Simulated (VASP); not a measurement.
# CoO (Fm-3m) in VASP: notebook, part 2 of 2

VASP 6.6.1.

### 4 Single point, PBEsol

File INCAR:

```
ALGO = Normal
EDIFF = 1E-6
ENCUT = 450
GGA = PS
ISIF = 2
ISMEAR = 0
LASPH = T
LCHARG = F
LORBIT = 11
LREAL = F
LWAVE = F
NBANDS = 23
NELM = 150
PREC = Accurate
SIGMA = 0.05
```

File KPOINTS:

```
k-points
0
Gamma
  9 9 5
```

File POSCAR:

```
CoO
1.0
    0.0000000000      2.1315016600      2.1315016600
    2.1315016600      0.0000000000      2.1315016600
    4.2630033200      4.2630033200      0.0000000000
Co O
2 2
Direct
    0.0000000000      0.0000000000      0.0000000000
    0.0000000000      0.0000000000      0.5000000000
    0.5000000000      0.5000000000      0.2500000000
    0.5000000000      0.5000000000      0.7500000000
```

Started as:

```sh
> cat potpaw_PBE.64/Co/POTCAR potpaw_PBE.64/O/POTCAR > POTCAR
> mpirun -np 1 vasp_std > vasp.out
```

It took 32 s on 1 thread of Intel Xeon 6975P-C (Granite Rapids), shared host; peak memory 0.21 GiB.

The run converged. Its results:

```yaml
Free_energy: -26.9260 eV
Band_gap_on_the_k_mesh: none (metal or under the smearing width)
Valence_electrons_inside_the_program's_atomic_spheres: Co 7.91; O 4.90
```

Levels at points of the mesh, in eV from the Fermi level:
```
           k point  band 12  band 13  band 14  band 15  band 16  band 17  band 18  band 19
(0.00, 0.00, 0.00)    -1.04    -1.04    -0.39    -0.39    -0.11     1.25     1.56     1.56
```

Caveat: the run has no spin polarisation; semilocal functionals often make such compounds metallic where correlation or magnetic order opens a gap, which also shifts bond lengths. With open d or f shells a metallic result of PBEsol can be an artefact of self-interaction; +U or a hybrid may open a gap.
